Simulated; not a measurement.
A run of the program is set up as follows.

File input.yaml:

```yaml
crystal:
  lattice:
    - [0.0, 2.9785, 2.9785]
    - [2.9785, 0.0, 2.9785]
    - [2.9785, 2.9785, 0.0]
  atoms:
    - { symbol: Eu, position: [0.0, 0.0, 0.0], spin: 7.0 }
    - { symbol: S, position: [0.5, 0.5, 0.5] }
hamiltonian:
  xc: pbe
  pseudopotentials: { kind: paw }
magnetization:
  spin_polarized: true
kpoints:
  mp_grid: { grid: [8, 8, 8] }
scf:
  occupations: { method: gaussian, width: 0.024 }
output:
  forces: true
  stress: true
  eigenvalues: true
```

Potentials or basis: built-in PAW.

Run with:

```sh
$ dft run input.yaml --threads 2 --pin off --max-ram 5632MiB --backend cpu --events-out ev --progress --plain --runs-dir out
```

Q: What does it give for the band gap on the k mesh?

A: None (metal or under the smearing width).

Q: Predict the site moments.

A: Eu +6.76; S -0.06 μB.

Q: What does it give for the pressure?

A: -2.5 GPa.

Caveat: spin-orbit coupling is left out, which moves the levels of the heavy elements; a cell with one magnetic atom can't hold antiferromagnetic order, which such compounds often take; without U or exact exchange the f levels are misplaced, which can close gaps and shift moments and volumes. The state reached can hang on the start; a lower one may exist.

**Measured values to compare with.**

From “Crystal-field mediated electronic transitions of EuS up to 35 GPa”, 2022, pmc:8786971, for a powder of EuS at 300 K: band gap 1.72 eV (optical).

A measured gap of EuS is 1.72 eV (optical; 300 K; powder; “Crystal-field mediated electronic transitions of EuS up to 35 GPa”, 2022, pmc:8786971); the calculated 0.00 eV misses it by -1.72 eV. So large a miss can be the level of theory's own, or it may mean another phase, state or a wrong row. Spin-orbit coupling on Eu is left out. The value is that of PBE on a finite k mesh, which can miss the band edges, without temperature or zero-point motion. Semilocal functionals fall short of measured gaps as a rule. The run's magnetic order (collinear spin, ferromagnetic start) needn't be the measured crystal's.

Run time: the PBE single point behind this (2 atoms in its input) took 2.8 s on 2 threads of Arm Neoverse V2, with a peak memory of 0.38 GiB. The host was shared, and the program was a development build.
